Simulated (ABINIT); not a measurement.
Set up this calculation in ABINIT 10.8.3 (patched build), as the native input.

```
Task                : band structure
Functional          : LDA
Potentials or basis : JTH PAW LDA v2.0
Cutoff              : 463 eV
k mesh              : 8 × 8 × 8
Occupations         : fermi-dirac, width 0.05 eV
Spin                : no spin polarisation
Fine-grid cutoff    : 925.187 eV
```

Crystal: GaSe.

```
Se Ga
1.0
     1.88709    1.08951    8.70470
    -1.88709    1.08951    8.70470
     0.00000   -2.17902    8.70470
Se Ga
2 2
Cartesian
  0.0000 0.0000 15.0411
  0.0000 0.0000 19.7859
  0.0000 0.0000 24.9008
  0.0000 0.0000 1.2225
```

Measurements of this composition are mostly on another form, of space group No. 187.

The input as run:

run.abi

```
# Datasets: ground state, then fixed potential
ndtset 2

# Pseudopotentials
pp_dirpath "./"
pseudos "Se.LDA_PW-JTH.xml, Ga.LDA_PW-JTH.xml"

# Structure
acell 3*1.0
rprim
     3.5660837737     2.0588794267    16.4494964066
    -3.5660837737     2.0588794267    16.4494964066
     0.0000000000    -4.1177588534    16.4494964066
ntypat 2
znucl 34 31
natom 4
typat 1 1 2 2
xcart
     0.0000000000     0.0000000000    28.4234797934
     0.0000000000     0.0000000000    37.3899867831
     0.0000000000     0.0000000000    47.0557347234
     0.0000000000     0.0000000000     2.3101725392

# Plane-wave basis
ecut 17.0
pawecutdg 34.0

# Exchange and correlation
ixc 7

# Bands and occupations
occopt 3
tsmear 0.05 eV

# SCF cycle
nstep 100

# Output
iomode 3
prtwf 0
prteig 0
prtebands 0
prtden1 1

# Dataset 1
kptopt1 1
ngkpt1 8 8 8
nshiftk1 1
shiftk1 0.0 0.0 0.0
nband1 23
tolvrs1 1.0e-9

# Dataset 2: bands along G-L-B1
iscf2 -2
getden2 1
nband2 29
nbdbuf2 4
tolwfr2 1.0e-11
kptopt2 -2
ndivsm2 8
prteig2 1
kptbounds2
     0.0000000000     0.0000000000     0.0000000000
     0.5000000000     0.0000000000     0.0000000000
     0.5000000000     0.1771106304    -0.1771106304
```

Potentials or basis: JTH PAW LDA v2.0.

Command:

```bash
$ abinit run.abi > log 2>&1
```

It gave:

```
Pressure                                              : -2.3 GPa
Largest force                                         : 0.127 eV/Å
Band gap on the k mesh                                : 1.10 eV, direct
Band gap along the path                               : 2.28 eV, indirect (least direct gap 2.65 eV)
Valence electrons inside the program's atomic spheres : Se 3.96; Ga 11.05
```

Wall time 8.2 min on 1 thread of Intel(R) Xeon(R) 6975P-C (Granite Rapids), on a shared host, peak memory 0.38 GiB.
